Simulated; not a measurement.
All numbers below come from an electronic-structure code, DFT PBE, scalar-relativistic, plane waves, PAW. All cells share a 420 eV cutoff and Γ-centred k meshes spaced at most 0.3 Å⁻¹ (0.19 for metals, 2π included).

These are static lattice energies at zero pressure. Only the structures computed here compete, so a lower one can exist. The k mesh leaves about 4 meV/atom of noise in metals. Spin–orbit coupling is left out. No run is spin-polarised.

6 distinct structures were compared, and only named types are asked about.

**Question.** Which is lower for HfS₃, the TiAl3 (D0_22) or the anti-Li3N structure, and by how much?

**Answer.** The anti-Li3N structure, by 261 meV/atom. It takes 23.1 Å³/atom against 17.7.

**Question.** Which is lower for HfS₃, the Cu3Au (L1_2) or the anti-Na3As structure, and by how much?

**Answer.** The anti-Na3As structure, by 598 meV/atom. It takes 18.0 Å³/atom against 17.1.

**Question.** Which is lower for HfS₃, the anti-Li3N or the Cu3Au (L1_2) structure, and by how much?

**Answer.** The anti-Li3N structure, by 582 meV/atom. It takes 23.1 Å³/atom against 17.1.

Cost: 9 of the runs behind this (PBE cell relaxation; inputs of 2 to 32 atoms) needed 9.1 s to 4.8 min of wall time each (median 1.8 min), on 1 to 8 threads of various Arm Neoverse and Intel Xeon processors (where recorded). Some hosts were shared, and the program was a development build.
